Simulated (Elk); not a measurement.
WC, 2 atoms in the cell. It takes space group Fm-3m (No. 225, cubic). Conventional cell: a = 4.385 Å, b = 4.385 Å, c = 4.385 Å, α = 90.00°, β = 90.00°, γ = 90.00°. W (site symmetry m-3m) is surrounded by 6 C at 2.19 Å. C (site symmetry m-3m) has 6 W at 2.19 Å as nearest neighbours. Measurements of this composition are mostly on another form, of space group No. 187.

```yaml
Program: Elk 11.2.3 (patched build)
Task: equation of state
Functional: RPBE
Dispersion: D3(BJ)
Potentials_or_basis: APW+lo
rgkmax: 8
k_mesh: 7 × 7 × 7
Occupations: fermi-dirac, width 0.05 eV
Spin: no spin polarisation
Muffin-tin_radii: C 1.51, W 2.36 bohr
gmaxvr: 14
lmaxapw: 9
lmaxo: 8
nrmtscf: 1.5
nempty: 8
epspot: 1e-06
epsengy: 1e-05
maxscl: 120
tforce: yes
```

Potentials or basis: APW+lo.

The run is started by

```sh
$ OMP_NUM_THREADS=4 python run.py
```

Hardware: 4 threads of Arm Neoverse N1, on a shared host.

Q: Estimate the wall time of this run.

A: Run time: 100 s on 4 threads of Arm Neoverse N1, with other jobs on the host. Counts: points 7.
